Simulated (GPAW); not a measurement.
Crystal: TaRu.

```
Ta Ru
1.0
     3.18700    0.00000    0.00000
     0.00000    3.18700    0.00000
     0.00000    0.00000    3.18700
Ta Ru
1 1
Cartesian
  1.5935 1.5935 1.5935
  0.0000 0.0000 0.0000
```

| Quantity | Value |
| --- | --- |
| Program | GPAW 26.7.0 |
| Task | relaxation of cell and atoms |
| Functional | PBEsol |
| Potentials or basis | PAW data sets generated in the run's folder for this functional |
| Cutoff | 600 eV |
| Basis | pw |
| k mesh | 8 × 8 × 8 |
| Occupations | fermi-dirac, width 0.05 eV |
| Spin | no spin polarisation |

At the start: pressure -10.6 GPa; volume 16.19 Å³/atom.

Task: How do energy, volume and symmetry change on relaxing?

Result: Over 4 steps the energy falls by 23.0 meV/atom and the volume is 15.51 Å³/atom (-4.2 %); space group Pm-3m (No. 221, to 0.05 Å).

Step by step:
```tsv
step	energy change (eV)	largest force (eV/Å)	pressure (GPa)	volume (Å³)
1	0.0000	0.0000	-10.56	32.37
2	-0.0360	0.0000	-5.17	31.64
3	-0.0459	0.0000	0.28	30.98
4	-0.0459	0.0000	-0.01	31.01
```

Final structure:
```yaml
crystal:
  lattice:
    - [3.14186, 0.00000, 0.00000]
    - [0.00000, 3.14186, 0.00000]
    - [0.00000, 0.00000, 3.14186]
  atoms:
    - { symbol: Ta, position: [0.50000, 0.50000, 0.50000] }
    - { symbol: Ru, position: [0.00000, 0.00000, 0.00000] }
```

Caveat: the real-space grid changes only in steps as the cell moves.

Time and hardware: the PBEsol cell relaxation behind this (2 atoms in its input) took 70 s of wall time on one thread of Intel Xeon Platinum 8375C (Ice Lake). The host was shared, so the time is rough.
